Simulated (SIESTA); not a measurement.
Runs of SIESTA 5.4.2 on TiS2. It takes space group P-3m1 (No. 164, trigonal). Conventional cell: a = 3.412 Å, b = 3.412 Å, c = 5.695 Å, α = 90.00°, β = 90.00°, γ = 120.00°. Around Ti (site symmetry -3m) lie 6 S at 2.43 Å. S (site symmetry 3m) has 3 Ti at 2.43 Å as nearest neighbours. 

| potentials or basis | gap on the mesh (eV) | pressure (GPa) | largest force (eV/Å) |
| --- | --- | --- | --- |
| PseudoDojo 0.4 standard (PBE files), SZ (energy shift 0.003 Ry) | none | 4.2 | 0.04 |
| PseudoDojo 0.4 standard (PBE files), DZP (energy shift 0.003 Ry; two zetas on semicore shells) | none | (a) | 0.10 |
| PseudoDojo 0.4 standard (PBE files), TZP (energy shift 0.003 Ry; two zetas on semicore shells) | none | 1.0 | - |
| PseudoDojo 0.4 standard (PBE files), DZDP (energy shift 0.003 Ry; two zetas on semicore shells) | none | 1.0 | 0.08 |
| PseudoDojo 0.4 standard (PBE files), SZP (energy shift 0.003 Ry) | none | 0.6 | (b) |

Alike in all rows: task single point; level PBE; no spin polarisation; cell as given; k mesh 9 × 9 × 5; smearing fermi-dirac 0.05 eV; grid cutoff 800 Ry; energy shift 0.003 Ry.

Estimate the missing entries.

(a) 1.1; (b) 0.11.

Caveats: the basis of atomic orbitals isn't converged, which shifts pressures, moduli and gaps; the basis has no polarisation orbitals (some runs).

A gap of «none» marks a metal or a gap under the smearing width.

Timing: 5 timed runs behind this (PBE single point; inputs of 3 atoms) took 16 to 67 s of wall time each (median 45 s), on one thread of Intel Xeon 6975P-C (Granite Rapids). Launch command of the longest: `siesta TiS2.fdf > TiS2.out 2>&1`. The hosts were shared, so the times are rough.
